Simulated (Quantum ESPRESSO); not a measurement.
**HoGa2 under changes of volume**

One of the cells (20.513 Å³/atom); the others are scaled copies at fixed shape and fractional positions:

```
Ho Ga
1.0
     4.19500    0.00000    0.00000
    -2.09750    3.63298    0.00000
     0.00000    0.00000    4.03800
Ho Ga
1 2
Direct
  0.00000 0.00000 0.00000
  0.66667 0.33333 0.50000
  0.33333 0.66667 0.50000
```

- Program: Quantum ESPRESSO 7.5
- Functional: PBEsol
- Potentials or basis: SSSP 1.3 efficiency PBE
- Cutoff: 952 eV
- Density cutoff: 7619 eV
- k mesh: 7 × 7 × 7
- Occupations: fermi-dirac, width 0.05 eV
- Spin: collinear spin, ferromagnetic start
- Starting moments: [4.0, 0.0, 0.0] μB

```csv
volume (Å³/atom),energy over the lowest point (meV/atom),pressure (GPa),moment (μB per cell)
19.283,?,?,?
19.693,137.49,2.4,3.64
20.103,1.86,1.3,3.70
20.513,0.00,-0.2,3.69
20.924,1.80,-1.5,3.68
21.334,42.96,-2.9,3.63
```

Q: What does the run at 19.283 Å³/atom give?

A: Energy over the lowest point 146.09 meV/atom; pressure 4.3 GPa; moment 3.66 μB per cell.

The energies don't lie on one smooth curve, so no fit is given. The run at 19.693 Å³/atom lies farthest off, from a change of basis, grid or state.

Energies are extrapolated to zero smearing.

Caveats: the potentials were made for another functional, which shifts forces and pressure; the magnetic or orbital state may not be the lowest; without U or exact exchange the f levels are misplaced, which can close gaps and shift moments and volumes.

Time and hardware: 6 timed runs behind this (PBEsol single point; inputs of 3 atoms) took 6.8 to 9.1 min of wall time each (median 8.3 min), on 2 MPI ranks of Intel Xeon Platinum 8375C (Ice Lake). Launch command: `OMP_NUM_THREADS=1 mpirun -n 2 pw.x -nk 2 -in pw.in > pw.out`. The hosts were shared, so the times are rough.
